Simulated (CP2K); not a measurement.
Runs of CP2K 2026.2 on SnSb. Symmetry: Fm-3m, No. 225, cubic system. The conventional cell has a = 6.130 Å, b = 6.130 Å, c = 6.130 Å, α = 90.00°, β = 90.00°, γ = 90.00°. Sb (site symmetry m-3m) has 6 Sn at 3.06 Å as nearest neighbours. Sn (site symmetry m-3m) has 6 Sb at 3.06 Å as nearest neighbours. Measurements of this composition are mostly on another form, of space group No. 166.

```csv
potentials or basis,ADDED_MOS,gap on the mesh (eV),pressure (GPa)
"POTENTIAL_UZH Sb GTH-PBE-q5, Sn GTH-PBE-q4; TZVP-MOLOPT-PBE-GTH basis",[10],none,(a)
"POTENTIAL_UZH Sb GTH-PBE-q5, Sn GTH-PBE-q4; ccGRB-D basis",[10],none,3.5
"GTH_POTENTIALS Sb GTH-PBE-q5, Sn GTH-PBE-q4; DZVP-MOLOPT-SR-GTH basis",[10],none,2.5
"POTENTIAL_UZH Sb GTH-PBE-q5, Sn GTH-PBE-q4; DZVP-MOLOPT-PBE-GTH basis",[10],none,2.8
"GTH_POTENTIALS Sb GTH-PBE-q5, Sn GTH-PBE-q4; TZVP-MOLOPT-SR-GTH basis",[10],none,2.5
"POTENTIAL_UZH Sb GTH-PBE-q5, Sn GTH-PBE-q4; TZV2P-MOLOPT-PBE-GTH basis",[10],none,2.4
"GTH_POTENTIALS Sb GTH-PBE-q5, Sn GTH-PBE-q4; SZV-MOLOPT-SR-GTH basis",[3],none,(b)
```

Alike in all rows: task single point; level PBE; no spin polarisation; cell as given; k mesh 8 × 8 × 8; smearing fermi-dirac 0.05 eV.

Task: Fill in the values left out.

Result: (a) 2.6; (b) 4.2.

Caveats: the basis of atomic orbitals isn't converged, which shifts pressures, moduli and gaps; a minimal basis gives rough bond lengths, pressures and levels (some runs).

A k mesh can miss the band edges, and the runs leave out spin-orbit coupling on Sb, Sn.

A gap of «none» marks a metal or a gap under the smearing width.

Time and hardware: 7 timed runs behind this (PBE single point; inputs of 2 atoms) needed 7.6 to 19 s of wall time each (median 12 s), on one thread of AMD EPYC 9R45 (Zen 5). Launch command: `OMP_NUM_THREADS=1 cp2k.psmp -i snsb_scf.inp -o snsb_scf.out`. The hosts were shared with other jobs.
